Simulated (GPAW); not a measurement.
A run of GPAW 26.7.0 is set up as follows.

The input run.py:

```python
from ase.filters import FrechetCellFilter
from ase.io import write
from ase.optimize import BFGS
from ase.spacegroup import crystal
from gpaw import GPAW, PW

# Cd 2b
# S 2b
atoms = crystal(['Cd', 'S'],
                basis=[[0.6666666667, 0.3333333333, 0.5],
                       [0.6666666667, 0.3333333333, 0.875]],
                spacegroup=186, setting=1,  # P6_3mc
                cellpar=[4.15, 4.15, 6.737, 90.0, 90.0, 120.0],
                primitive_cell=True)

calc = GPAW(mode=PW(600),
            xc='MGGA_X_TASK+LDA_C_PW',
            kpts={'size': (5, 5, 3), 'gamma': True},
            occupations={'name': 'fermi-dirac', 'width': 0.05},
            nbands=31,
            convergence={'density': 1e-06, 'energy': 1e-06, 'eigenstates': 1e-10},
            maxiter=150,
            txt='gpaw.txt')
atoms.calc = calc
opt = BFGS(FrechetCellFilter(atoms), trajectory='relax.traj', logfile='-')
done = opt.run(fmax=0.05, steps=40)
calc.write('gs.gpw')
write('result.traj', atoms)
print('Converged:', done)
print('Cell:', atoms.cell.cellpar().round(4))
print('Volume:', round(atoms.get_volume(), 4))
print(atoms.get_scaled_positions().round(5))
```

Potentials or basis: GPAW PAW data sets (gpaw-data 1.2.1), pw.

Command:

```sh
$ OMP_NUM_THREADS=1 python run.py
```

**Question.** Predict the relaxed cell.

**Answer.** a = 4.284 Å, b = 4.284 Å, c = 6.971 Å, α = 90.00°, β = 90.00°, γ = 120.00°.

**Question.** Estimate the band gap on the k mesh.

**Answer.** 2.47 eV, direct.

**Question.** Estimate the relaxed volume.

**Answer.** 27.70 Å³/atom.

**Question.** What does it give for the space group after relaxing (to 0.05 Å)?

**Answer.** P6_3mc (No. 186).

Stress tensor (GPa, compression positive):
```
 0.16  0.00  0.00
 0.00  0.16  0.00
 0.00  0.00 -0.13
```

Caveat: the real-space grid changes only in steps as the cell moves; the PAW data sets were made with another functional, which shifts forces and pressure a little; the volume moved by +10 % from the deposited cell, more than functionals usually miss. Zero-point motion and thermal expansion aren't in these numbers.

The TASK cell relaxation behind this (4 atoms in its input) needed 6.4 min of wall time on one thread of Arm Neoverse V2. The host was shared with other jobs.
